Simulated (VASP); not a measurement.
Input of a VASP 6.6.1 run:

Contents of POSCAR:

```
MoSe2
1.0
    3.3208578712      0.0000000000      0.0000000000
   -1.6604289356      2.8759472812      0.0000000000
    0.0000000000      0.0000000000     21.2250000000
  Se              Mo
     2     1
Direct
     0.3333333300000021    0.6666666699999979    0.4212913314457991
     0.3333333300000021    0.6666666699999979    0.5787086685542010
     0.6666666699999979    0.3333333300000021    0.5000000000000000
```

INCAR.step1

```
SYSTEM = MoSe2
ALGO = Fast
EDIFF = 1E-8
EDIFFG = -0.002
ENCUT = 600
GGA = PE
IBRION = 2
ISIF = 2
ISMEAR = 0
LASPH = .TRUE.
LATTICE_CONSTRAINTS = .TRUE. .TRUE. .FALSE.
LCHARG = .FALSE.
LREAL = .FALSE.
LWAVE = .FALSE.
NELM = 80
NSW = 40
PREC = Accurate
SIGMA = 0.03
```

The input INCAR.step2:

```
SYSTEM = MoSe2
ALGO = Fast
EDIFF = 1E-8
ENCUT = 600
GGA = PE
IBRION = 6
ISIF = 2
ISMEAR = 0
LASPH = .TRUE.
LATTICE_CONSTRAINTS = .TRUE. .TRUE. .FALSE.
LCHARG = .FALSE.
LREAL = .FALSE.
LWAVE = .FALSE.
NELM = 80
NFREE = 2
NSW = 1
POTIM = 0.015
PREC = Accurate
SIGMA = 0.03
```

Contents of KPOINTS:

```
k-points
0
G
  12 12 1
  0 0 0
```

Potentials or basis: VASP PAW PBE potentials, release 64 (Se, Mo_sv).

The run is started by

```console
$ cat potpaw_PBE.64/Se/POTCAR potpaw_PBE.64/Mo_sv/POTCAR > POTCAR
$ cp INCAR.step1 INCAR
$ mpirun -np 1 vasp_std > vasp.out
$ cp CONTCAR POSCAR
$ cp INCAR.step2 INCAR
$ mpirun -np 1 vasp_std > vasp.out
```

Task: Estimate the highest phonon frequency at Γ, LO-TO splitting left out.

Result: 344 cm⁻¹.

Phonon frequencies in cm⁻¹ (negative: imaginary):
```tsv
q point	frequencies
(0.000, 0.000, 0.000)	0 0 0 162 162 235 277 277 344
```

Cost: the PBE phonon run behind this took 34 min of wall time on one MPI rank of AMD EPYC 7R13 (Zen 3). The host was shared, so the time is rough.
